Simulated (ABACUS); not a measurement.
# ThH2 (I4/mmm) in ABACUS: equation of state

Aim: energy against volume of ThH2 in PBE, for its equilibrium volume and stiffness.

All numbers are computed with ABACUS 3.10.1; they aren't measurements. Logs are shortened: lines on timing, memory, paths and dates and some standing lists are left out, and cuts for length are marked.

## (1) Starting point

Symmetry: I4/mmm, No. 139, tetragonal system. Conventional cell: a = 4.100 Å, b = 4.100 Å, c = 5.030 Å, α = 90.00°, β = 90.00°, γ = 90.00°. Th (site symmetry 4/mmm) has 8 H at 2.40 Å as nearest neighbours. Around H (site symmetry -4m2) lie 4 Th at 2.40 Å and 2 H at 2.51 to 2.52 Å.

## (2) Equation of state, PBE, 13.53 Å³/atom (volume scaled by 0.96)

INPUT reads:

```
INPUT_PARAMETERS
suffix              ThH2
calculation         scf
basis_type          pw
pseudo_dir          ./
symmetry            1
dft_functional      pbe
ecutwfc             73
pseudo_rcut         10
nspin               1
nbands              16
ks_solver           dav
smearing_method     fd
smearing_sigma      0.00367493
scf_thr             1e-08
scf_nmax            100
mixing_type         broyden
mixing_beta         0.7
cal_force           1
cal_stress          1
kpar                4
```

STRU reads:

```
ATOMIC_SPECIES
Th 232.0377 Th.upf
H 1.0080 H.upf

LATTICE_CONSTANT
1.8897261246

LATTICE_VECTORS
-2.0222939010 2.0222939010 2.4810093468
2.0222939010 -2.0222939010 2.4810093468
2.0222939010 2.0222939010 -2.4810093468

ATOMIC_POSITIONS
Direct

Th
0.0
1
0.0000000000 0.0000000000 0.0000000000 1 1 1

H
0.0
2
0.2500000000 0.7500000000 0.5000000000 1 1 1
0.7500000000 0.2500000000 0.5000000000 1 1 1
```

KPT reads:

```
K_POINTS
0
Gamma
9 9 9 0 0 0
```

Potentials or basis: PseudoDojo NC SR 0.4.1 PBE standard, unnamed-code NC actinides, plane waves.

Started as:

```
> OMP_NUM_THREADS=1 mpirun -np 4 abacus > log
```

running log:

```text
[... set-up lines left out ...]
 PW ALGORITHM --------------- ION=   1  ELEC=   1--------------------------------
 Notice: Threshold on eigenvalues was too large.
 hsover_error=0.24 > DRHO=0.139994
 Origin diag ethr = 0.01
 New diag ethr = 0.000583309

 Density error is 0.141046812419
                          Error Threshold = 0.000583308504977
----------------------------------------------------------
     Energy           Rydberg                 eV
----------------------------------------------------------
 E_KohnSham     -349.3478286634      -4753.1210537501
 E_Harris       -352.1234379535      -4790.8851555175
 E_Fermi        1.1611838967         15.7987174215
----------------------------------------------------------

 PW ALGORITHM --------------- ION=   1  ELEC=   2--------------------------------

 Density error is 0.00200097761292
                          Error Threshold = 0.000587695051744
----------------------------------------------------------
     Energy           Rydberg                 eV
----------------------------------------------------------
 E_KohnSham     -349.3712529819      -4753.4397579533
 E_Harris       -348.8579424772      -4746.4558102464
 E_Fermi        1.1449508184         15.5778550603
----------------------------------------------------------

 PW ALGORITHM --------------- ION=   1  ELEC=   3--------------------------------

 Density error is 0.00023984496119
                          Error Threshold = 8.33740672048e-06
----------------------------------------------------------
     Energy           Rydberg                 eV
----------------------------------------------------------
 E_KohnSham     -349.3725567716      -4753.4574969225
 E_Harris       -349.2088866782      -4751.2306510597
 E_Fermi        1.1485282718         15.6265288101
----------------------------------------------------------

 PW ALGORITHM --------------- ION=   1  ELEC=   4--------------------------------

 Density error is 7.10316016281e-05
                          Error Threshold = 9.9935400496e-07
----------------------------------------------------------
     Energy           Rydberg                 eV
----------------------------------------------------------
 E_KohnSham     -349.3726044358      -4753.4581454265
 E_Harris       -349.5008239497      -4755.2026614110
 E_Fermi        1.1505906623         15.6545890722
----------------------------------------------------------

 PW ALGORITHM --------------- ION=   1  ELEC=   5--------------------------------

 Density error is 1.54900428777e-06
                          Error Threshold = 2.95965006784e-07
----------------------------------------------------------
     Energy           Rydberg                 eV
----------------------------------------------------------
 E_KohnSham     -349.3726187621      -4753.4583403461
 E_Harris       -349.3846400261      -4753.6218980336
 E_Fermi        1.1498631237         15.6446904027
----------------------------------------------------------

 PW ALGORITHM --------------- ION=   1  ELEC=   6--------------------------------

 Density error is 5.73416338094e-08
                          Error Threshold = 6.45418453238e-09
----------------------------------------------------------
     Energy           Rydberg                 eV
----------------------------------------------------------
 E_KohnSham     -349.3726195395      -4753.4583509228
 E_Harris       -349.3750643428      -4753.4916141786
 E_Fermi        1.1498394664         15.6443685283
----------------------------------------------------------

 PW ALGORITHM --------------- ION=   1  ELEC=   7--------------------------------

 Density error is 1.78055682616e-08
                          Error Threshold = 2.38923474206e-10
----------------------------------------------------------
     Energy           Rydberg                 eV
----------------------------------------------------------
 E_KohnSham     -349.3726195424      -4753.4583509627
 E_Harris       -349.3742604645      -4753.4806768535
 E_Fermi        1.1498342947         15.6442981643
----------------------------------------------------------

 PW ALGORITHM --------------- ION=   1  ELEC=   8--------------------------------

 Density error is 1.82901787716e-10
                          Error Threshold = 7.41898677567e-11
----------------------------------------------------------
     Energy           Rydberg                 eV
----------------------------------------------------------
 E_KohnSham     -349.3726195462      -4753.4583510140
 E_KS(sigma->0) -349.3723357704      -4753.4544900462
 E_Harris       -349.3725446554      -4753.4573320728
 E_band         -49.8593188196       -678.3708343452
 E_one_elec     -166.7447489943      -2268.6786979025
 E_Hartree      78.1398052395        1063.1465918670
 E_xc           -37.4465644099       -509.4866464990
 E_Ewald        -223.3205438298      -3038.4318765440
 E_entropy(-TS) -0.0005675516        -0.0077219355
 E_descf        0.0000000000         0.0000000000
 E_exx          0.0000000000         0.0000000000
 E_Fermi        1.1498221075         15.6441323489
----------------------------------------------------------

 charge density convergence is achieved
 final etot is -4753.458351 eV
 EFERMI = 15.644132349 eV

 STATE ENERGY(eV) AND OCCUPATIONS    NSPIN == 1
 1/19 kpoint (Cartesian) = 0.0000 0.0000 0.0000 (2917 pws)
       1       -68.7246     0.00274348
       2       -68.6985     0.00274348
       3       -68.6985     0.00274348
       4       -68.6688     0.00274348
       5       -68.6688     0.00274348
       6       -24.4157     0.00274348
       7       -1.67753     0.00274348
       8       -1.67753     0.00274348
       9       -1.61783     0.00274348
      10        7.43420     0.00274348
      11        11.7586     0.00274348
      12        15.5816     0.00213245
      13        15.5816     0.00213245
      14        16.5494    3.75775e-11
      15        16.6866    2.42036e-12
      16        16.6866    2.42036e-12

 2/19 kpoint (Cartesian) = 0.027472 0.0000 -0.022392 (2914 pws)
       1       -68.7246      0.0219479
       2       -68.6985      0.0219479
       3       -68.6985      0.0219479
       4       -68.6688      0.0219479
       5       -68.6688      0.0219479
       6       -24.4043      0.0219479
       7       -1.86812      0.0219479
       8       -1.71358      0.0219479
       9       -1.64584      0.0219479
      10        7.80714      0.0219479
      11        11.4387      0.0219479
      12        15.6206      0.0135119
      13        15.8888    0.000163171
      14        16.3996    6.01555e-09
      15        16.6352    5.40906e-11
      16        16.9370    1.29306e-13

 3/19 kpoint (Cartesian) = 0.054943 0.0000 -0.044785 (2885 pws)
       1       -68.7246      0.0219479
       2       -68.6985      0.0219479
       3       -68.6984      0.0219479
       4       -68.6688      0.0219479
       5       -68.6688      0.0219479
       6       -24.3753      0.0219479
       7       -2.34605      0.0219479
       8       -1.80320      0.0219479
       9       -1.66880      0.0219479
      10        8.58668      0.0219479
      11        11.0565      0.0219479
      12        15.5435      0.0193609
      13        16.1119    1.89945e-06
      14        16.3935    6.80022e-09
      15        16.6887    1.85608e-11
      16        17.2109    5.40437e-16

 4/19 kpoint (Cartesian) = 0.082415 0.0000 -0.067177 (2883 pws)
       1       -68.7246      0.0219479
       2       -68.6984      0.0219479
       3       -68.6984      0.0219479
       4       -68.6688      0.0219479
       5       -68.6687      0.0219479
       6       -24.3421      0.0219479
       7       -2.82466      0.0219479
       8       -1.90241      0.0219479
       9       -1.69223      0.0219479
      10        8.91575      0.0219479
      11        11.4726      0.0219479
      12        15.3166      0.0219166
      13        16.0142    1.33811e-05
      14        16.7294    8.22516e-12
      15        16.8613    5.88035e-13
      16        17.0885    6.25308e-15

 5/19 kpoint (Cartesian) = 0.10989 0.0000 -0.089569 (2885 pws)
       1       -68.7246      0.0219479
       2       -68.6983      0.0219479
       3       -68.6983      0.0219479
       4       -68.6688      0.0219479
       5       -68.6687      0.0219479
       6       -24.3202      0.0219479
       7       -3.10867      0.0219479
       8       -1.96570      0.0219479
       9       -1.70724      0.0219479
      10        8.83270      0.0219479
      11        12.1827      0.0219479
      12        15.1554      0.0219466
      13        16.2096    2.69135e-07
      14        16.7931    2.30063e-12
      15        16.9632    7.65330e-14
      16        17.0207    2.42484e-14

 6/19 kpoint (Cartesian) = -0.027472 -0.027472 0.044785 (2892 pws)
       1       -68.7246      0.0219479
       2       -68.6985      0.0219479
       3       -68.6984      0.0219479
       4       -68.6688      0.0219479
       5       -68.6688      0.0219479
       6       -24.3857      0.0219479
       7       -2.14351      0.0219479
       8       -1.80038      0.0219479
       9       -1.66539      0.0219479
      10        8.36826      0.0219479
      11        11.0150      0.0219479
      12        15.6678     0.00842097
      13        15.9521    4.62954e-05
      14        16.5715    1.93493e-10
      15        16.7011    1.44674e-11
      16        17.1469    1.94291e-15

[... levels at 13 further k points ...]

------------------------------------------------------------------------------------------
 TOTAL-FORCE (eV/Angstrom)
------------------------------------------------------------------------------------------
                       Th1         0.0000000000         0.0000000000         0.0000000000
                        H1         0.0000000000         0.0000000000         0.0000000000
                        H2         0.0000000000         0.0000000000         0.0000000000
------------------------------------------------------------------------------------------

----------------------------------------------------------------
 TOTAL-STRESS (KBAR)
----------------------------------------------------------------
         5.7484530301        -0.0000000000        -0.0000000000
        -0.0000000000         5.7484530301         0.0000000000
         0.0000000000         0.0000000000        -0.9202379042
----------------------------------------------------------------
 TOTAL-PRESSURE: 3.525556 KBAR

 --------------------------------------------
 !FINAL_ETOT_IS -4753.4583510139964346 eV
 --------------------------------------------
```

Run time: 57 s. Hardware: 4 MPI ranks of AMD EPYC, shared host; peak memory 0.4 GiB.

What came out:

```
Free energy            : -4753.4584 eV
Pressure               : 0.4 GPa
Band gap on the k mesh : none (metal or under the smearing width)
```

Caveat: there are fewer bands than atomic start orbitals, so a level may be missed at k points of high symmetry; spin-orbit coupling is left out, which moves the levels of the heavy elements.

## (3) Equation of state, PBE, 13.81 Å³/atom (volume scaled by 0.98)

INPUT is that of step 2.

Changes to STRU since step 2:

```diff
@@ -8,5 +8,5 @@
 LATTICE_VECTORS
--2.0222939010 2.0222939010 2.4810093468
-2.0222939010 -2.0222939010 2.4810093468
-2.0222939010 2.0222939010 -2.4810093468
+-2.0362411962 2.0362411962 2.4981202968
+2.0362411962 -2.0362411962 2.4981202968
+2.0362411962 2.0362411962 -2.4981202968
```

KPT is that of step 2.

Potentials or basis: PseudoDojo NC SR 0.4.1 PBE standard, unnamed-code NC actinides, plane waves.

Started as:

```
> OMP_NUM_THREADS=1 mpirun -np 4 abacus > log
```

Wall time 59 s (4 MPI ranks of AMD EPYC, shared host); peak memory 0.4 GiB.

It converged, with:

| Quantity | Value |
| --- | --- |
| Free energy | -4753.4553 eV |
| Pressure | -1.5 GPa |
| Band gap on the k mesh | none (metal or under the smearing width) |

Caveat: there are fewer bands than atomic start orbitals, so a level may be missed at k points of high symmetry; spin-orbit coupling is left out, which moves the levels of the heavy elements.

## (4) Equation of state, PBE, 14.09 Å³/atom

INPUT is that of step 3.

Changes to STRU since step 3:

```diff
@@ -8,5 +8,5 @@
 LATTICE_VECTORS
--2.0362411962 2.0362411962 2.4981202968
-2.0362411962 -2.0362411962 2.4981202968
-2.0362411962 2.0362411962 -2.4981202968
+-2.0500000000 2.0500000000 2.5150000000
+2.0500000000 -2.0500000000 2.5150000000
+2.0500000000 2.0500000000 -2.5150000000
```

KPT is that of step 3.

Started as:

```
> OMP_NUM_THREADS=1 mpirun -np 4 abacus > log
```

It took 62 s on 4 MPI ranks of AMD EPYC, shared host; peak memory 0.4 GiB.

The run converged. Its results:

* Free energy: -4753.4427 eV
* Pressure: -3.2 GPa
* Band gap on the k mesh: none (metal or under the smearing width)

Caveat: there are fewer bands than atomic start orbitals, so a level may be missed at k points of high symmetry; spin-orbit coupling is left out, which moves the levels of the heavy elements.

## (5) Equation of state, PBE, 14.37 Å³/atom (volume scaled by 1.02)

INPUT is that of step 4.

Changes to STRU since step 4:

```diff
@@ -8,5 +8,5 @@
 LATTICE_VECTORS
--2.0500000000 2.0500000000 2.5150000000
-2.0500000000 -2.0500000000 2.5150000000
-2.0500000000 2.0500000000 -2.5150000000
+-2.0635765546 2.0635765546 2.5316561145
+2.0635765546 -2.0635765546 2.5316561145
+2.0635765546 2.0635765546 -2.5316561145
```

KPT is that of step 4.

Started as:

```
> OMP_NUM_THREADS=1 mpirun -np 4 abacus > log
```

Run time: 63 s. Hardware: 4 MPI ranks of AMD EPYC, shared host; peak memory 0.4 GiB.

It converged, with:

* Free energy: -4753.4215 eV
* Pressure: -4.8 GPa
* Band gap on the k mesh: none (metal or under the smearing width)

Caveat: there are fewer bands than atomic start orbitals, so a level may be missed at k points of high symmetry; spin-orbit coupling is left out, which moves the levels of the heavy elements.

## (6) Equation of state, PBE, 14.66 Å³/atom (volume scaled by 1.04)

INPUT is that of step 5.

Changes to STRU since step 5:

```diff
@@ -8,5 +8,5 @@
 LATTICE_VECTORS
--2.0635765546 2.0635765546 2.5316561145
-2.0635765546 -2.0635765546 2.5316561145
-2.0635765546 2.0635765546 -2.5316561145
+-2.0769767778 2.0769767778 2.5480959006
+2.0769767778 -2.0769767778 2.5480959006
+2.0769767778 2.0769767778 -2.5480959006
```

KPT is that of step 5.

Potentials or basis: PseudoDojo NC SR 0.4.1 PBE standard, unnamed-code NC actinides, plane waves.

Started as:

```
> OMP_NUM_THREADS=1 mpirun -np 4 abacus > log
```

Wall time 64 s (4 MPI ranks of AMD EPYC, shared host); peak memory 0.4 GiB.

The run converged. Its results:

- Free energy: -4753.3925 eV
- Pressure: -6.2 GPa
- Band gap on the k mesh: none (metal or under the smearing width)

Caveat: there are fewer bands than atomic start orbitals, so a level may be missed at k points of high symmetry; spin-orbit coupling is left out, which moves the levels of the heavy elements.

## (7) Equation of state, PBE, 14.94 Å³/atom (volume scaled by 1.06)

INPUT is that of step 6.

Changes to STRU since step 6:

```diff
@@ -8,5 +8,5 @@
 LATTICE_VECTORS
--2.0769767778 2.0769767778 2.5480959006
-2.0769767778 -2.0769767778 2.5480959006
-2.0769767778 2.0769767778 -2.5480959006
+-2.0902062860 2.0902062860 2.5643262484
+2.0902062860 -2.0902062860 2.5643262484
+2.0902062860 2.0902062860 -2.5643262484
```

KPT is that of step 6.

Started as:

```
> OMP_NUM_THREADS=1 mpirun -np 4 abacus > log
```

It took 81 s on 4 MPI ranks of AMD EPYC, shared host; peak memory 0.4 GiB.

Results (log left out):

| Property | Result |
| --- | --- |
| Free energy | -4753.3564 eV |
| Pressure | -7.5 GPa |
| Band gap on the k mesh | none (metal or under the smearing width) |

Caveat: there are fewer bands than atomic start orbitals, so a level may be missed at k points of high symmetry; spin-orbit coupling is left out, which moves the levels of the heavy elements.

## (8) Equation of state, PBE

Potentials or basis: PseudoDojo NC SR 0.4.1 PBE standard, unnamed-code NC actinides, plane waves.

This step only gathers the single runs of the series.

What came out:

* Equilibrium volume: 13.58 Å³/atom (rough: see the caveat)
* Bulk modulus at fixed shape and positions: 94 GPa (rough)

Energy against volume, from the lowest point:
```tsv
volume (Å³/atom)	energy (meV/atom)
13.529	0.00
13.811	1.03
14.092	5.23
14.374	12.29
14.656	21.96
14.938	33.98
```

Caveat: the minimum lies near or beyond the end of the volumes run; the cell was scaled at fixed shape and fractional positions, which overstates the stiffness of a crystal with free parameters, most of all of layers and chains; spin-orbit coupling is left out, which moves the levels of the heavy elements.
